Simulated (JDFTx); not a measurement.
# HfH2 (I4/mmm) in JDFTx: reference runs

How does HfH2 come out in PBE? The cell is run as given and disturbed.

All numbers are computed with JDFTx 1.7.0 (patched build); they aren't measurements. Logs are shortened: lines on timing, memory, paths and dates and some standing lists are left out, and cuts for length are marked. The log counts tension as positive stress, the text compression.

## Step 1: The structure

It takes space group I4/mmm (No. 139, tetragonal). Conventional cell: a = 3.478 Å, b = 3.478 Å, c = 4.361 Å, α = 90.00°, β = 90.00°, γ = 90.00°. Hf (site symmetry 4/mmm) has 8 H at 2.05 Å as nearest neighbours. H (site symmetry -4m2) has 4 Hf at 2.05 Å and 2 H at 2.18 Å as nearest neighbours.

## Step 2: Single point, PBE

Input file HfH2.in:

```
lattice \
   -3.2862337307     3.2862337307     3.2862337307 \
    3.2862337307    -3.2862337307     3.2862337307 \
    4.1205478147     4.1205478147    -4.1205478147
coords-type Lattice
ion Hf     0.0000000000     0.0000000000     0.0000000000 1
ion H      0.2500000000     0.7500000000     0.5000000000 1
ion H      0.7500000000     0.2500000000     0.5000000000 1

ion-species pseudo/Hf.upf
ion-species pseudo/H.upf
elec-cutoff 36 288
elec-ex-corr gga-PBE
kpoint-folding 11 11 11
elec-smearing Fermi 0.0018374661
elec-n-bands 13
electronic-SCF nIterations 100 energyDiffThreshold 1e-09
electronic-minimize nIterations 30 energyDiffThreshold 1e-7
converge-empty-states yes
forces-output-coords Cartesian

dump-name run.$VAR
dump End Ecomponents EigStats BandEigs Kpoints Forces Stress
```

Potentials or basis: PseudoDojo-SR-PBE-0.5-standard.

The run is started by

```sh
jdftx -c 1 -i HfH2.in -o HfH2.out
```

Output:

```text
*************** JDFTx 1.7.0 (patched build) ***************

Input parsed successfully to the following command list (including defaults):
[... the input with its defaults ...]

---------- Setting up symmetries ----------

Found 16 point-group symmetries of the bravais lattice
Found 16 space-group symmetries with basis
Applied RMS atom displacement 0 bohrs to make symmetries exact.

---------- Initializing the Grid ----------
R =
[     -3.28623      3.28623      3.28623  ]
[      3.28623     -3.28623      3.28623  ]
[      4.12055      4.12055     -4.12055  ]
unit cell volume = 177.997
G =
[ 1.54933e-17   0.955986   0.762421  ]
[   0.955986 1.54933e-17   0.762421  ]
[   0.955986   0.955986 -3.10415e-17  ]
Minimum fftbox size, Smin = [  48  48  48  ]
Chosen fftbox size, S = [  48  48  48  ]

---------- Initializing tighter grid for wavefunction operations ----------
R =
[     -3.28623      3.28623      3.28623  ]
[      3.28623     -3.28623      3.28623  ]
[      4.12055      4.12055     -4.12055  ]
unit cell volume = 177.997
G =
[ 1.54933e-17   0.955986   0.762421  ]
[   0.955986 1.54933e-17   0.762421  ]
[   0.955986   0.955986 -3.10415e-17  ]
Minimum fftbox size, Smin = [  36  36  36  ]
Chosen fftbox size, S = [  36  36  36  ]

---------- Exchange Correlation functional ----------
Initalized PBE GGA exchange.
Initalized PBE GGA correlation.

---------- Setting up pseudopotentials ----------
Width of ionic core gaussian charges (only for fluid interactions / plotting) set to 0

Reading pseudopotential file 'pseudo/Hf.upf':
  'Hf' pseudopotential, 'PBE' functional
  Generated using ONCVPSP code by D. R. Hamann
  12 valence electrons, 4 orbitals, 8 projectors, 1001 radial grid points, with lMax = 3
    5S    l: 0   occupation:  2.0   eigenvalue: -2.462799
    5P    l: 1   occupation:  6.0   eigenvalue: -1.307320
    5D    l: 2   occupation:  2.0   eigenvalue: -0.098817
    6S    l: 0   occupation:  2.0   eigenvalue: -0.187732
  Core radius for overlap checks: 2.38 bohrs.

Reading pseudopotential file 'pseudo/H.upf':
  'H' pseudopotential, 'PBE' functional
  Generated using ONCVPSP code by D. R. Hamann
  1 valence electrons, 1 orbitals, 3 projectors, 1001 radial grid points, with lMax = 1
    1S    l: 0   occupation:  1.0   eigenvalue: -0.238602
  Core radius for overlap checks: 0.96 bohrs.

Initialized 2 species with 3 total atoms.

Folded 1 k-points by 11x11x11 to 1331 k-points.

---------- Setting up k-points, bands, fillings ----------
Reduced to 126 k-points under symmetry.
Computing the number of bands and number of electrons
Calculating initial fillings.
nElectrons:  14.000000   nBands: 13   nStates: 126

----- Setting up reduced wavefunction bases (one per k-point) -----
average nbasis = 1836.417 , ideal nbasis = 1836.367

---------- Setting up ewald sum ----------
Optimum gaussian width for ewald sums = 1.845523 bohr.
Real space sum over 1331 unit cells with max indices [  5  5  5  ]
Reciprocal space sum over 3375 terms with max indices [  7  7  7  ]

---------- Allocating electronic variables ----------
Initializing wave functions:  linear combination of atomic orbitals
Note: number of bands (13) exceeds available atomic orbitals (12)
Hf pseudo-atom occupations:   s ( 2 2 )  p ( 6 )  d ( 2 )
H pseudo-atom occupations:   s ( 1 )
	FillingsUpdate:  mu: +0.518980175  nElectrons: 14.000000
LCAOMinimize: Iter:   0  F: -51.2667337978326643  |grad|_K:  8.984e-04  alpha:  1.000e+00
	FillingsUpdate:  mu: +0.524786936  nElectrons: 14.000000
LCAOMinimize: Iter:   1  F: -51.2728541221800000  |grad|_K:  2.531e-05  alpha:  6.941e-01  linmin:  3.483e-02  cgtest: -9.587e-02
	FillingsUpdate:  mu: +0.524628624  nElectrons: 14.000000
[... 4 lines of inner loops ...]
	FillingsUpdate:  mu: +0.524614665  nElectrons: 14.000000
LCAOMinimize: Iter:   4  F: -51.2728603108994037  |grad|_K:  1.115e-08  alpha:  9.276e-01  linmin: -1.105e-02  cgtest:  1.115e-01
LCAOMinimize: Encountered beta<0, resetting CG.
LCAOMinimize: Converged (|Delta F|<1.000000e-06 for 2 iters).

-------- Electronic minimization -----------
Will mix electronic density at each iteration.
	FillingsUpdate:  mu: +0.524614665  nElectrons: 14.000000
	FillingsUpdate:  mu: +0.514718985  nElectrons: 14.000000
SCF: Cycle:  0   F: -51.303193178553521   dF: -3.033e-02   |Residual|: 2.940e-02   |deigs|: 7.571e-02
	FillingsUpdate:  mu: +0.511640359  nElectrons: 14.000000
SCF: Cycle:  1   F: -51.303932070819798   dF: -7.389e-04   |Residual|: 1.506e-02   |deigs|: 6.696e-03
	FillingsUpdate:  mu: +0.509147954  nElectrons: 14.000000
SCF: Cycle:  2   F: -51.304052443932243   dF: -1.204e-04   |Residual|: 3.888e-03   |deigs|: 4.540e-03
	FillingsUpdate:  mu: +0.509304316  nElectrons: 14.000000
SCF: Cycle:  3   F: -51.304055076696748   dF: -2.633e-06   |Residual|: 8.159e-04   |deigs|: 6.918e-04
	FillingsUpdate:  mu: +0.509143764  nElectrons: 14.000000
SCF: Cycle:  4   F: -51.304055705281002   dF: -6.286e-07   |Residual|: 1.811e-04   |deigs|: 3.447e-04
	FillingsUpdate:  mu: +0.509150168  nElectrons: 14.000000
SCF: Cycle:  5   F: -51.304055732562738   dF: -2.728e-08   |Residual|: 6.845e-05   |deigs|: 9.929e-05
	FillingsUpdate:  mu: +0.509157820  nElectrons: 14.000000
SCF: Cycle:  6   F: -51.304055739909515   dF: -7.347e-09   |Residual|: 1.405e-05   |deigs|: 9.520e-05
	FillingsUpdate:  mu: +0.509159499  nElectrons: 14.000000
SCF: Cycle:  7   F: -51.304055741165200   dF: -1.256e-09   |Residual|: 7.239e-06   |deigs|: 5.206e-05
	FillingsUpdate:  mu: +0.509158831  nElectrons: 14.000000
SCF: Cycle:  8   F: -51.304055741606454   dF: -4.413e-10   |Residual|: 2.376e-06   |deigs|: 4.101e-05
	FillingsUpdate:  mu: +0.509158758  nElectrons: 14.000000
SCF: Cycle:  9   F: -51.304055741707401   dF: -1.009e-10   |Residual|: 1.206e-06   |deigs|: 3.261e-05
SCF: Converged (|Delta E|<1.000000e-09 for 2 iters).

Setting wave functions to eigenvectors of Hamiltonian
Converging empty states (this may take a while): |deigs|: 1.917e-04

# Stress tensor in Cartesian coordinates [Eh/a0^3]:
[  1.76254e-05            0            0  ]
[            0  1.76254e-05            0  ]
[            0            0  3.47038e-05  ]

# Ionic positions in lattice coordinates:
ion Hf   0.000000000000000   0.000000000000000   0.000000000000000 1
ion H   0.250000000000000   0.750000000000000   0.500000000000000 1
ion H   0.750000000000000   0.250000000000000   0.500000000000000 1

# Forces in Cartesian coordinates:
force Hf  -0.000000000000000  -0.000000000000000  -0.000000000000000 1
force H  -0.000000000000000  -0.000000000000000   0.000000000000000 1
force H   0.000000000000000   0.000000000000000   0.000000000000000 1

# Energy components:
   Eewald =      -39.7861076389305950
       EH =        7.4626075055907011
     Eloc =      -28.5101407233387896
      Enl =        2.5166897901442922
      Exc =      -15.0319913362039816
 Exc_core =        6.3282705959397862
       KE =       15.7167930919730292
-------------------------------------
     Etot =      -51.3038787148255579
       TS =        0.0001770268818419
-------------------------------------
        F =      -51.3040557417074012

IonicMinimize: Iter:   0  F: -51.304055741707401  |grad|_K:  3.522e-38
IonicMinimize: Converged (|grad|_K<1.000000e-04).

#--- Lowdin population analysis ---
# oxidation-state Hf +0.310
# oxidation-state H -0.129 -0.129

Dumping 'run.eigStats' ...
	eMin: -1.789935 at state 0 ( [ +0.000000 +0.000000 +0.000000 ] spin 0 )
	HOMO: +0.506762 at state 7 ( [ +0.000000 +0.090909 +0.090909 ] spin 0 )
	mu  : +0.509159
	LUMO: +0.510236 at state 72 ( [ +0.090909 -0.181818 +0.181818 ] spin 0 )
	eMax: +0.992148 at state 77 ( [ +0.090909 -0.090909 +0.090909 ] spin 0 )
	HOMO-LUMO gap: +0.003474
	Optical gap  : +0.007920 at state 68 ( [ +0.090909 -0.272727 +0.272727 ] spin 0 )
Done!
```

It took 2.1 min on 1 thread of Arm Neoverse V1, shared host; peak memory 0.23 GiB.

What came out:

```
Free energy            : -1396.0545 eV
Pressure               : -0.7 GPa
Band gap on the k mesh : none (metal or under the smearing width)
Loewdin charges        : Hf +0.31; H -0.13 e
```

## Step 3: Single point, PBE (atoms moved at random, drawn with an rms of 0.05 Å)

HfH2.in, as its differences from that of step 2:

```diff
@@ -5,5 +5,5 @@
 coords-type Lattice
-ion Hf     0.0000000000     0.0000000000     0.0000000000 1
-ion H      0.2500000000     0.7500000000     0.5000000000 1
-ion H      0.7500000000     0.2500000000     0.5000000000 1
+ion Hf    -0.0111450000    -0.0015890000    -0.0081620000 1
+ion H      0.2626860000     0.7462020000     0.4942980000 1
+ion H      0.7392620000     0.2339260000     0.4735950000 1
 
@@ -22,2 +22,2 @@
 dump-name run.$VAR
-dump End Ecomponents EigStats BandEigs Kpoints Forces Stress
+dump End Ecomponents EigStats BandEigs Kpoints Forces Stress ElecDensity Dtot KEdensity
```

Potentials or basis: PseudoDojo-SR-PBE-0.5-standard.

The run is started by

```sh
jdftx -c 1 -i HfH2.in -o HfH2.out
```

Output:

```text
*************** JDFTx 1.7.0 (patched build) ***************

Input parsed successfully to the following command list (including defaults):
[... the input with its defaults ...]

---------- Setting up symmetries ----------

Found 16 point-group symmetries of the bravais lattice
Found 1 space-group symmetries with basis
Applied RMS atom displacement 0 bohrs to make symmetries exact.

---------- Initializing the Grid ----------
R =
[     -3.28623      3.28623      3.28623  ]
[      3.28623     -3.28623      3.28623  ]
[      4.12055      4.12055     -4.12055  ]
unit cell volume = 177.997
G =
[ 1.54933e-17   0.955986   0.762421  ]
[   0.955986 1.54933e-17   0.762421  ]
[   0.955986   0.955986 -3.10415e-17  ]
Minimum fftbox size, Smin = [  48  48  48  ]
Chosen fftbox size, S = [  48  48  48  ]

---------- Initializing tighter grid for wavefunction operations ----------
R =
[     -3.28623      3.28623      3.28623  ]
[      3.28623     -3.28623      3.28623  ]
[      4.12055      4.12055     -4.12055  ]
unit cell volume = 177.997
G =
[ 1.54933e-17   0.955986   0.762421  ]
[   0.955986 1.54933e-17   0.762421  ]
[   0.955986   0.955986 -3.10415e-17  ]
Minimum fftbox size, Smin = [  36  36  36  ]
Chosen fftbox size, S = [  36  36  36  ]

---------- Exchange Correlation functional ----------
Initalized PBE GGA exchange.
Initalized PBE GGA correlation.

---------- Setting up pseudopotentials ----------
Width of ionic core gaussian charges (only for fluid interactions / plotting) set to 0

Reading pseudopotential file 'pseudo/Hf.upf':
  'Hf' pseudopotential, 'PBE' functional
  Generated using ONCVPSP code by D. R. Hamann
  12 valence electrons, 4 orbitals, 8 projectors, 1001 radial grid points, with lMax = 3
    5S    l: 0   occupation:  2.0   eigenvalue: -2.462799
    5P    l: 1   occupation:  6.0   eigenvalue: -1.307320
    5D    l: 2   occupation:  2.0   eigenvalue: -0.098817
    6S    l: 0   occupation:  2.0   eigenvalue: -0.187732
  Core radius for overlap checks: 2.38 bohrs.

Reading pseudopotential file 'pseudo/H.upf':
  'H' pseudopotential, 'PBE' functional
  Generated using ONCVPSP code by D. R. Hamann
  1 valence electrons, 1 orbitals, 3 projectors, 1001 radial grid points, with lMax = 1
    1S    l: 0   occupation:  1.0   eigenvalue: -0.238602
  Core radius for overlap checks: 0.96 bohrs.

Initialized 2 species with 3 total atoms.

Folded 1 k-points by 11x11x11 to 1331 k-points.

---------- Setting up k-points, bands, fillings ----------
Adding inversion symmetry to k-mesh for non-inversion-symmetric unit cell.
Reduced to 666 k-points under symmetry.
Computing the number of bands and number of electrons
Calculating initial fillings.
nElectrons:  14.000000   nBands: 13   nStates: 666

----- Setting up reduced wavefunction bases (one per k-point) -----
average nbasis = 1836.417 , ideal nbasis = 1836.367

---------- Setting up ewald sum ----------
Optimum gaussian width for ewald sums = 1.845523 bohr.
Real space sum over 1331 unit cells with max indices [  5  5  5  ]
Reciprocal space sum over 3375 terms with max indices [  7  7  7  ]

---------- Allocating electronic variables ----------
Initializing wave functions:  linear combination of atomic orbitals
Note: number of bands (13) exceeds available atomic orbitals (12)
Hf pseudo-atom occupations:   s ( 2 2 )  p ( 6 )  d ( 2 )
H pseudo-atom occupations:   s ( 1 )
	FillingsUpdate:  mu: +0.518471298  nElectrons: 14.000000
LCAOMinimize: Iter:   0  F: -51.2660465011511590  |grad|_K:  3.932e-04  alpha:  1.000e+00
	FillingsUpdate:  mu: +0.524356908  nElectrons: 14.000000
LCAOMinimize: Iter:   1  F: -51.2722417806702353  |grad|_K:  1.110e-05  alpha:  6.939e-01  linmin:  3.373e-02  cgtest: -9.727e-02
	FillingsUpdate:  mu: +0.524197162  nElectrons: 14.000000
LCAOMinimize: Iter:   2  F: -51.2722479823704447  |grad|_K:  1.088e-06  alpha:  9.101e-01  linmin: -1.375e-04  cgtest:  1.210e-01
LCAOMinimize: Encountered beta<0, resetting CG.
	FillingsUpdate:  mu: +0.524181274  nElectrons: 14.000000
LCAOMinimize: Iter:   3  F: -51.2722480287282991  |grad|_K:  6.413e-08  alpha:  6.964e-01  linmin: -1.242e-04  cgtest:  6.037e-04
	FillingsUpdate:  mu: +0.524181836  nElectrons: 14.000000
LCAOMinimize: Iter:   4  F: -51.2722480289436078  |grad|_K:  7.189e-09  alpha:  9.220e-01  linmin: -1.047e-02  cgtest:  6.582e-02
LCAOMinimize: Converged (|Delta F|<1.000000e-06 for 2 iters).

-------- Electronic minimization -----------
Will mix electronic density at each iteration.
	FillingsUpdate:  mu: +0.524181836  nElectrons: 14.000000
	FillingsUpdate:  mu: +0.514199900  nElectrons: 14.000000
SCF: Cycle:  0   F: -51.302483027614819   dF: -3.023e-02   |Residual|: 2.814e-02   |deigs|: 7.329e-02
	FillingsUpdate:  mu: +0.511276663  nElectrons: 14.000000
SCF: Cycle:  1   F: -51.303174964791339   dF: -6.919e-04   |Residual|: 1.443e-02   |deigs|: 6.398e-03
	FillingsUpdate:  mu: +0.508926832  nElectrons: 14.000000
SCF: Cycle:  2   F: -51.303284593772325   dF: -1.096e-04   |Residual|: 3.747e-03   |deigs|: 4.359e-03
	FillingsUpdate:  mu: +0.509079896  nElectrons: 14.000000
SCF: Cycle:  3   F: -51.303287151782918   dF: -2.558e-06   |Residual|: 7.925e-04   |deigs|: 6.653e-04
	FillingsUpdate:  mu: +0.508927488  nElectrons: 14.000000
SCF: Cycle:  4   F: -51.303287760161680   dF: -6.084e-07   |Residual|: 1.708e-04   |deigs|: 3.165e-04
	FillingsUpdate:  mu: +0.508934509  nElectrons: 14.000000
SCF: Cycle:  5   F: -51.303287791812174   dF: -3.165e-08   |Residual|: 6.147e-05   |deigs|: 8.170e-05
	FillingsUpdate:  mu: +0.508941217  nElectrons: 14.000000
SCF: Cycle:  6   F: -51.303287799588439   dF: -7.776e-09   |Residual|: 1.476e-05   |deigs|: 7.705e-05
	FillingsUpdate:  mu: +0.508943119  nElectrons: 14.000000
SCF: Cycle:  7   F: -51.303287800927052   dF: -1.339e-09   |Residual|: 8.055e-06   |deigs|: 5.322e-05
	FillingsUpdate:  mu: +0.508942136  nElectrons: 14.000000
SCF: Cycle:  8   F: -51.303287801384080   dF: -4.570e-10   |Residual|: 2.658e-06   |deigs|: 4.677e-05
	FillingsUpdate:  mu: +0.508942122  nElectrons: 14.000000
SCF: Cycle:  9   F: -51.303287801492608   dF: -1.085e-10   |Residual|: 8.269e-07   |deigs|: 4.005e-05
SCF: Converged (|Delta E|<1.000000e-09 for 2 iters).

Setting wave functions to eigenvectors of Hamiltonian
Converging empty states (this may take a while): |deigs|: 2.539e-04

# Stress tensor in Cartesian coordinates [Eh/a0^3]:
[  2.96098e-05 -1.05497e-06  2.22418e-05  ]
[ -1.05497e-06 -1.51142e-05  -5.4511e-05  ]
[  2.22418e-05  -5.4511e-05  2.60426e-05  ]

# Ionic positions in lattice coordinates:
ion Hf  -0.011145000000000  -0.001589000000000  -0.008162000000000 1
ion H   0.262686000000000   0.746202000000000   0.494298000000000 1
ion H   0.739262000000000   0.233926000000000   0.473595000000000 1

# Forces in Cartesian coordinates:
force Hf  -0.006954889541803   0.003892778457274   0.005177602509236 1
force H   0.002241181440335  -0.005234208284789  -0.004544239899447 1
force H   0.004716179528704   0.001338840817508  -0.000635359291381 1

# Energy components:
   Eewald =      -39.7808212202608686
       EH =        7.4671642639172155
     Eloc =      -28.5214675803261386
      Enl =        2.5166285232235159
      Exc =      -15.0327253866549846
 Exc_core =        6.3282706051653292
       KE =       15.7198365212921694
-------------------------------------
     Etot =      -51.3031142736437573
       TS =        0.0001735278488497
-------------------------------------
        F =      -51.3032878014926084

IonicMinimize: Iter:   0  F: -51.303287801492608  |grad|_K:  4.318e-03
IonicMinimize: None of the convergence criteria satisfied after 0 iterations.

#--- Lowdin population analysis ---
# oxidation-state Hf +0.309
# oxidation-state H -0.129 -0.129

Dumping 'run.eigStats' ...
	eMin: -1.789894 at state 0 ( [ +0.000000 +0.000000 +0.000000 ] spin 0 )
	HOMO: +0.508748 at state 159 ( [ +0.090909 -0.272727 -0.090909 ] spin 0 )
	mu  : +0.508942
	LUMO: +0.509141 at state 162 ( [ +0.090909 -0.181818 +0.181818 ] spin 0 )
	eMax: +0.992388 at state 181 ( [ +0.090909 -0.090909 -0.090909 ] spin 0 )
	HOMO-LUMO gap: +0.000393
	Optical gap  : +0.006753 at state 421 ( [ +0.272727 -0.090909 -0.272727 ] spin 0 )
Done!
```

It took 12 min on 1 thread of Arm Neoverse V1, shared host; peak memory 1.1 GiB.

Results:

* Free energy: -1396.0336 eV
* Pressure: -0.4 GPa
* Largest force: 0.489 eV/Å
* Band gap on the k mesh: none (metal or under the smearing width)
* Loewdin charges: Hf +0.31; H -0.13 e

Forces in eV/Å, atoms in the order of the input:
```
Hf  -0.358  0.200  0.266
H    0.115 -0.269 -0.234
H    0.243  0.069 -0.033
```
